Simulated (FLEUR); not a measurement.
# Bi2Te2Se (R-3m) in FLEUR: notebook

The runs below take Bi2Te2Se through band structure, with PBEsol, LDA, r2SCAN.

Program: FLEUR MaX-R8.1 (later development tree). These are calculated values, not measurements. Logs are shortened: lines on timing, memory, paths and dates and some standing lists are left out, and cuts for length are marked.

## 1. Starting point

The structure is trigonal, space group R-3m (No. 166). Conventional cell: a = 4.322 Å, b = 4.322 Å, c = 31.757 Å, α = 90.00°, β = 90.00°, γ = 120.00°. Bi (site symmetry 3m) is surrounded by 3 Te at 3.05 Å and 3 Se at 3.11 Å. Te (site symmetry 3m) is surrounded by 3 Bi at 3.05 Å. Around Se (site symmetry -3m) lie 6 Bi at 3.11 Å.

The cell is a database's computed one.

## 2. Band structure, PBEsol

File inp.xml:

```xml
<?xml version="1.0" encoding="UTF-8" standalone="no"?>
<fleurInput fleurInputVersion="0.39">
   <comment>
      Bi2Te2Se                                                                                            
   </comment>
   <calculationSetup>
      <cutoffs Kmax="4.1" Gmax="12.7" GmaxXC="12.7" numbands="0"/>
      <scfLoop itmax="60" minDistance="0.00001" maxIterBroyd="15" imix="Anderson" alpha="0.05" precondParam="0.0" spinf="2.0" sdNocoIR="T"/>
      <coreElectrons ctail="T" frcor="F" kcrel="0" coretail_lmax="0"/>
      <xcFunctional name="PBEs" relativisticCorrections="F"/>
      <magnetism jspins="1"/>
      <soc l_soc="F" theta="0.0" phi="0.0" spav="F"/>
      <expertModes spex="0" secvar="F"/>
      <geometryOptimization l_f="F" forcealpha="1.0" forcemix="BFGS" epsdisp="0.00001" epsforce="0.00001"/>
      <ldaU l_linMix="F" mixParam="0.05" spinf="1.0"/>
   </calculationSetup>
   <cell>
      <bzIntegration valenceElectrons="102.0" mode="hist" fermiSmearingEnergy="0.00183747">
         <kPointListSelection listName="default-1"/>
         <!-- k-points included here -->
         <xi:include xmlns:xi="http://www.w3.org/2001/XInclude" href="kpts.xml"> </xi:include>
      </bzIntegration>
      <!-- symmetry operations included here -->
      <xi:include xmlns:xi="http://www.w3.org/2001/XInclude" href="sym.xml"> </xi:include>
[... 56 lines left out ...]
      </species>
   </atomSpecies>
   <atomGroups>
      <atomGroup species="Bismuth (Bi)">
         <relPos label="                   1">.3917212400 .3917212400 .3917212400</relPos>
         <relPos label="                   2">-.3917212400 -.3917212400 -.3917212400</relPos>
         <force calculate="T" relaxXYZ="TTT"/>
      </atomGroup>
      <atomGroup species="Tellurium (Te)">
         <relPos label="                   3">-.2195951300 -.2195951300 -.2195951300</relPos>
         <relPos label="                   4">.2195951300 .2195951300 .2195951300</relPos>
         <force calculate="T" relaxXYZ="TTT"/>
      </atomGroup>
      <atomGroup species="Selenium (Se)">
         <relPos label="                   5">.0000000000 .0000000000 .0000000000</relPos>
         <force calculate="T" relaxXYZ="TTT"/>
      </atomGroup>
   </atomGroups>
   <output dos="F" band="F" slice="F">
      <checks vchk="F" cdinf="F"/>
      <bandDOS minEnergy="-.5*Htr" maxEnergy="0.5*Htr" sigma="0.015" storeEVData="T"/>
      <vacuumDOS vacdos="F" integ="F" star="F" nstars="0" locx1="0.0" locy1="0.0" locx2="0.0" locy2="0.0" nstm="0" tworkf="0.0"/>
      <unfoldingBand unfoldBand="F" supercellX="1" supercellY="1" supercellZ="1"/>
      <plotting iplot="0" polar="F">
         <plot TwoD="T" vec1="  1.0  0.0  0.0" vec2="  0.0  1.0  0.0" vec3="  0.0  0.0  1.0" zero="  0.0  0.0  0.0" file="plot"/>
      </plotting>
      <chargeDensitySlicing numkpt="0" minEigenval="0.0" maxEigenval="0.0" nnne="0" pallst="F"/>
      <specialOutput eonly="F"/>
      <moessbauerParams electricFieldGradient="T" isomerShift="T" coreHyperfine="T" valenceHyperfine="T"/>
      <magneticCircularDichroism mcd="F" energyLo="-10.0" energyUp="0.0"/>
   </output>
  <!-- We include the file relax.xml here to enable relaxations (see documentation) -->
  <xi:include xmlns:xi="http://www.w3.org/2001/XInclude" href="relax.xml"> <xi:fallback/> </xi:include>
</fleurInput>
```

File crystal.txt:

```
Bi2Te2Se
&input cartesian=F /
2.1609687617  1.2476358963  10.5855712543
-2.1609687617  1.2476358963  10.5855712543
0.0000000000  -2.4952717926  10.5855712543
1.8897261246
1.0 1.0 1.0

5
83 0.3917212400  0.3917212400  0.3917212400
83 0.6082787600  0.6082787600  0.6082787600
52 0.7804048700  0.7804048700  0.7804048700
52 0.2195951300  0.2195951300  0.2195951300
34 0.0000000000  0.0000000000  0.0000000000

&kpt div1=7 div2=7 div3=7 gamma=T /
```

File inp.xml (bands):

```
<?xml version="1.0" encoding="UTF-8" standalone="no"?>
<fleurInput fleurInputVersion="0.39">
   <comment>
      Bi2Te2Se                                                                                            
   </comment>
   <calculationSetup>
      <cutoffs Kmax="4.1" Gmax="12.7" GmaxXC="12.7" numbands="0"/>
      <scfLoop itmax="60" minDistance="0.00001" maxIterBroyd="15" imix="Anderson" alpha="0.05" precondParam="0.0" spinf="2.0" sdNocoIR="T"/>
      <coreElectrons ctail="T" frcor="F" kcrel="0" coretail_lmax="0"/>
      <xcFunctional name="PBEs" relativisticCorrections="F"/>
      <magnetism jspins="1"/>
      <soc l_soc="F" theta="0.0" phi="0.0" spav="F"/>
      <expertModes spex="0" secvar="F"/>
      <geometryOptimization l_f="F" forcealpha="1.0" forcemix="BFGS" epsdisp="0.00001" epsforce="0.00001"/>
      <ldaU l_linMix="F" mixParam="0.05" spinf="1.0"/>
   </calculationSetup>
   <cell>
      <bzIntegration valenceElectrons="102.0" mode="hist" fermiSmearingEnergy="0.00183747">
         <kPointListSelection listName="path-1"/>
         <!-- k-points included here -->
         <xi:include xmlns:xi="http://www.w3.org/2001/XInclude" href="kpts.xml"> </xi:include>
      </bzIntegration>
      <!-- symmetry operations included here -->
      <xi:include xmlns:xi="http://www.w3.org/2001/XInclude" href="sym.xml"> </xi:include>
[... 56 lines left out ...]
      </species>
   </atomSpecies>
   <atomGroups>
      <atomGroup species="Bismuth (Bi)">
         <relPos label="                   1">.3917212400 .3917212400 .3917212400</relPos>
         <relPos label="                   2">-.3917212400 -.3917212400 -.3917212400</relPos>
         <force calculate="T" relaxXYZ="TTT"/>
      </atomGroup>
      <atomGroup species="Tellurium (Te)">
         <relPos label="                   3">-.2195951300 -.2195951300 -.2195951300</relPos>
         <relPos label="                   4">.2195951300 .2195951300 .2195951300</relPos>
         <force calculate="T" relaxXYZ="TTT"/>
      </atomGroup>
      <atomGroup species="Selenium (Se)">
         <relPos label="                   5">.0000000000 .0000000000 .0000000000</relPos>
         <force calculate="T" relaxXYZ="TTT"/>
      </atomGroup>
   </atomGroups>
   <output dos="F" band="T" slice="F">
      <checks vchk="F" cdinf="F"/>
      <bandDOS minEnergy="-.5*Htr" maxEnergy="0.5*Htr" sigma="0.015" storeEVData="T"/>
      <vacuumDOS vacdos="F" integ="F" star="F" nstars="0" locx1="0.0" locy1="0.0" locx2="0.0" locy2="0.0" nstm="0" tworkf="0.0"/>
      <unfoldingBand unfoldBand="F" supercellX="1" supercellY="1" supercellZ="1"/>
      <plotting iplot="0" polar="F">
         <plot TwoD="T" vec1="  1.0  0.0  0.0" vec2="  0.0  1.0  0.0" vec3="  0.0  0.0  1.0" zero="  0.0  0.0  0.0" file="plot"/>
      </plotting>
      <chargeDensitySlicing numkpt="0" minEigenval="0.0" maxEigenval="0.0" nnne="0" pallst="F"/>
      <specialOutput eonly="F"/>
      <moessbauerParams electricFieldGradient="T" isomerShift="T" coreHyperfine="T" valenceHyperfine="T"/>
      <magneticCircularDichroism mcd="F" energyLo="-10.0" energyUp="0.0"/>
   </output>
  <!-- We include the file relax.xml here to enable relaxations (see documentation) -->
  <xi:include xmlns:xi="http://www.w3.org/2001/XInclude" href="relax.xml"> <xi:fallback/> </xi:include>
</fleurInput>
```

Potentials or basis: all-electron, FLAPW.

On the command line:

```
inpgen -f crystal.txt -profile fastHighL
# inp.xml edited to the form shown
mpirun -n 4 fleur_MPI -pe_per_kpt 1
mpirun -n 4 fleur_MPI -pe_per_kpt 1   # second run, on inp.xml (bands)
```

Standard output:

```text
Welcome to FLEUR        (www.flapw.de)
      MaX-Release 8.1          (www.max-centre.eu)

 ========== k-point set info ==========
 Selected k-point list: default-1
 k-point list type: mesh
 7 x 7 x 7
 Number of k points: 44

 ------------Calculation Setup---------------------------
 Number of MPI-tasks      :            4
 Number of PE/node        :            4
 Number of OMP-threads    :            1
 Using exactly            1  PE per kpt
 Using exactly            1  PE per kpt
 k-points in parallel     :            4
 pe's per k-point         :            1
 No of k-point loops      :           11
 Using exactly            1  PE per kpt
 Using exactly            1  PE per kpt
 Eigenvalue solver        :       lapack
 Number of basis functions:         1571
 Approximate size of matrices (H+S) per k-point:         0.037 GB
 --------------------------------------------------------
 Iteration:     1   Distance:       8.69042318 me/bohr^3
 Iteration:     2   Distance:       8.07993551 me/bohr^3
 Iteration:     3   Distance:       3.97106747 me/bohr^3
 Iteration:     4   Distance:       2.54603515 me/bohr^3
 Iteration:     5   Distance:       1.49949190 me/bohr^3
 Iteration:     6   Distance:       0.67156272 me/bohr^3
 Iteration:     7   Distance:       0.20481719 me/bohr^3
 Iteration:     8   Distance:       0.14717751 me/bohr^3
 Iteration:     9   Distance:       0.04103575 me/bohr^3
 Iteration:    10   Distance:       0.03739795 me/bohr^3
 Iteration:    11   Distance:       0.00681083 me/bohr^3
 Iteration:    12   Distance:       0.00214889 me/bohr^3
 Iteration:    13   Distance:       0.00186912 me/bohr^3
 Iteration:    14   Distance:       0.00033629 me/bohr^3
 Iteration:    15   Distance:       0.00007065 me/bohr^3
 Iteration:    16   Distance:       0.00006566 me/bohr^3
 Iteration:    17   Distance:       0.00003006 me/bohr^3
 Iteration:    18   Distance:       0.00001979 me/bohr^3
 Iteration:    19   Distance:       0.00000664 me/bohr^3

 ********************************************************************
 Run finished successfully
 Stop message:
   all done
 ********************************************************************
```

Wall time 16 min (4 MPI ranks of AMD EPYC, shared host).

What came out:

```yaml
Free_energy: -1610025.6657 eV
Band_gap_on_the_k_mesh: 0.41 eV, direct
Band_gap_along_the_path: 0.41 eV, direct
Valence_electrons_inside_the_program's_atomic_spheres: Bi 18.71; Te 19.70; Se 15.09 (radii Bi 2.66, Te 2.53, Se 2.66 bohr)
```

Levels at the corners of the path, in eV from the valence-band top:
| point | band 49 | band 50 | band 51 | band 52 | band 53 | band 54 |
| --- | --- | --- | --- | --- | --- | --- |
| Γ | -0.60 | -0.60 | 0.00 | 0.41 | 1.38 | 1.38 |
| L | -1.60 | -0.81 | -0.53 | 1.07 | 2.00 | 2.87 |
| B1 | -1.46 | -0.75 | -0.55 | 1.58 | 2.32 | 2.89 |
| B | -1.46 | -0.75 | -0.55 | 1.58 | 2.32 | 2.89 |
| Z | -0.71 | -0.71 | -0.53 | 0.81 | 1.54 | 1.54 |
| Γ | -0.60 | -0.60 | 0.00 | 0.41 | 1.38 | 1.38 |
| X | -1.43 | -0.82 | -0.54 | 1.59 | 2.56 | 2.63 |
| Q | -1.43 | -0.82 | -0.54 | 1.59 | 2.56 | 2.63 |
| F | -1.35 | -1.04 | -0.93 | 1.61 | 1.74 | 2.42 |
| P1 | -1.06 | -1.05 | -0.97 | 1.51 | 1.87 | 2.28 |
| Z | -0.71 | -0.71 | -0.53 | 0.81 | 1.54 | 1.54 |
| L | -1.60 | -0.81 | -0.53 | 1.07 | 2.00 | 2.87 |
| P | -1.06 | -1.05 | -0.97 | 1.51 | 1.87 | 2.28 |

Core levels (eV from the Fermi level):
```tsv
atom	levels
1 Bi	1s1/2 -90489.6, 2s1/2 -16241.3, 2p1/2 -15603.4, 2p3/2 -13284.3, 3s1/2 -3917.0, 3p1/2 -3629.1, 3p3/2 -3109.9, 4s1/2 -895.9, 3d3/2 -2638.6, 3d5/2 -2528.6, 4p1/2 -770.8, 4p3/2 -642.7, 5s1/2 -153.5, 4d3/2 -439.4, 4d5/2 -415.5, 4f5/2 -151.6, 4f7/2 -146.1
2 Bi	1s1/2 -90489.6, 2s1/2 -16241.3, 2p1/2 -15603.4, 2p3/2 -13284.3, 3s1/2 -3917.0, 3p1/2 -3629.1, 3p3/2 -3109.9, 4s1/2 -895.9, 3d3/2 -2638.6, 3d5/2 -2528.6, 4p1/2 -770.8, 4p3/2 -642.7, 5s1/2 -153.5, 4d3/2 -439.4, 4d5/2 -415.5, 4f5/2 -151.6, 4f7/2 -146.1
3 Te	1s1/2 -31586.5, 2s1/2 -4838.3, 2p1/2 -4533.4, 2p3/2 -4259.1, 3s1/2 -958.6, 3p1/2 -833.2, 3p3/2 -782.1, 4s1/2 -158.8, 3d3/2 -560.7, 3d5/2 -550.1
4 Te	1s1/2 -31586.5, 2s1/2 -4838.3, 2p1/2 -4533.4, 2p3/2 -4259.1, 3s1/2 -958.6, 3p1/2 -833.2, 3p3/2 -782.1, 4s1/2 -158.8, 3d3/2 -560.7, 3d5/2 -550.1
5 Se	1s1/2 -12485.2, 2s1/2 -1599.2, 2p1/2 -1434.4, 2p3/2 -1392.7, 3s1/2 -207.1, 3p1/2 -150.7, 3p3/2 -144.8
```

Caveat: spin-orbit coupling is left out, which as a rule narrows the gap of such compounds by several tenths of an eV.

## 3. Band structure, LDA

Changes to inp.xml since step 2:

```diff
@@ -9,3 +9,3 @@
       <coreElectrons ctail="T" frcor="F" kcrel="0" coretail_lmax="0"/>
-      <xcFunctional name="PBEs" relativisticCorrections="F"/>
+      <xcFunctional name="vwn" relativisticCorrections="F"/>
       <magnetism jspins="1"/>
```

crystal.txt is that of step 2.

Changes to inp.xml (bands) since step 2:

```diff
@@ -9,3 +9,3 @@
       <coreElectrons ctail="T" frcor="F" kcrel="0" coretail_lmax="0"/>
-      <xcFunctional name="PBEs" relativisticCorrections="F"/>
+      <xcFunctional name="vwn" relativisticCorrections="F"/>
       <magnetism jspins="1"/>
```

Potentials or basis: all-electron, FLAPW.

On the command line:

```
inpgen -f crystal.txt -profile fastHighL
# inp.xml edited to the form shown
mpirun -n 4 fleur_MPI -pe_per_kpt 1
mpirun -n 4 fleur_MPI -pe_per_kpt 1   # second run, on inp.xml (bands)
```

It took 17 min on 4 MPI ranks of Intel Xeon at 2.50GHz (Skylake/Cascade Lake), shared host.

Results (log left out):

```yaml
Free_energy: -1609524.5048 eV
Band_gap_on_the_k_mesh: 0.37 eV, direct
Band_gap_along_the_path: 0.37 eV, direct
Valence_electrons_inside_the_program's_atomic_spheres: Bi 18.73; Te 19.72; Se 15.09 (radii Bi 2.66, Te 2.53, Se 2.66 bohr)
```

Levels at the corners of the path, in eV from the valence-band top:
| point | band 48 | band 49 | band 50 | band 51 | band 52 | band 53 | band 54 | band 55 |
| --- | --- | --- | --- | --- | --- | --- | --- | --- |
| Γ | -1.00 | -0.59 | -0.59 | 0.00 | 0.37 | 1.36 | 1.36 | 2.16 |
| L | -2.15 | -1.60 | -0.79 | -0.52 | 1.04 | 1.97 | 2.84 | 3.09 |
| B1 | -2.28 | -1.45 | -0.74 | -0.54 | 1.55 | 2.28 | 2.85 | 3.46 |
| B | -2.28 | -1.45 | -0.74 | -0.54 | 1.55 | 2.28 | 2.85 | 3.46 |
| Z | -0.92 | -0.69 | -0.69 | -0.55 | 0.80 | 1.52 | 1.52 | 2.05 |
| Γ | -1.00 | -0.59 | -0.59 | 0.00 | 0.37 | 1.36 | 1.36 | 2.16 |
| X | -2.44 | -1.41 | -0.81 | -0.53 | 1.56 | 2.52 | 2.59 | 3.67 |
| Q | -2.44 | -1.41 | -0.81 | -0.53 | 1.56 | 2.52 | 2.59 | 3.67 |
| F | -1.78 | -1.35 | -1.02 | -0.92 | 1.59 | 1.73 | 2.39 | 2.95 |
| P1 | -2.03 | -1.06 | -1.04 | -0.95 | 1.49 | 1.85 | 2.26 | 2.99 |
| Z | -0.92 | -0.69 | -0.69 | -0.55 | 0.80 | 1.52 | 1.52 | 2.05 |
| L | -2.15 | -1.60 | -0.79 | -0.52 | 1.04 | 1.97 | 2.84 | 3.09 |
| P | -2.03 | -1.06 | -1.04 | -0.95 | 1.49 | 1.85 | 2.26 | 2.99 |

Core levels (eV from the Fermi level):
```csv
atom,levels
1 Bi,"1s1/2 -90449.7, 2s1/2 -16235.3, 2p1/2 -15601.2, 2p3/2 -13283.4, 3s1/2 -3915.3, 3p1/2 -3628.5, 3p3/2 -3109.6, 4s1/2 -894.9, 3d3/2 -2638.8, 3d5/2 -2528.7, 4p1/2 -770.3, 4p3/2 -642.2, 5s1/2 -153.5, 4d3/2 -439.3, 4d5/2 -415.4, 4f5/2 -151.7, 4f7/2 -146.2"
2 Bi,"1s1/2 -90449.7, 2s1/2 -16235.3, 2p1/2 -15601.2, 2p3/2 -13283.4, 3s1/2 -3915.3, 3p1/2 -3628.5, 3p3/2 -3109.6, 4s1/2 -894.9, 3d3/2 -2638.8, 3d5/2 -2528.7, 4p1/2 -770.3, 4p3/2 -642.2, 5s1/2 -153.5, 4d3/2 -439.3, 4d5/2 -415.4, 4f5/2 -151.7, 4f7/2 -146.2"
3 Te,"1s1/2 -31566.5, 2s1/2 -4835.9, 2p1/2 -4532.9, 2p3/2 -4258.8, 3s1/2 -957.7, 3p1/2 -832.9, 3p3/2 -781.8, 4s1/2 -158.5, 3d3/2 -560.9, 3d5/2 -550.2"
4 Te,"1s1/2 -31566.5, 2s1/2 -4835.9, 2p1/2 -4532.9, 2p3/2 -4258.8, 3s1/2 -957.7, 3p1/2 -832.9, 3p3/2 -781.8, 4s1/2 -158.5, 3d3/2 -560.9, 3d5/2 -550.2"
5 Se,"1s1/2 -12473.3, 2s1/2 -1597.7, 2p1/2 -1434.1, 2p3/2 -1392.5, 3s1/2 -206.4, 3p1/2 -150.5, 3p3/2 -144.6"
```

Caveat: spin-orbit coupling is left out, which as a rule narrows the gap of such compounds by several tenths of an eV. LDA gaps usually lie below the measured ones, often by a third to a half.

(Continued in part 2 of 2.)
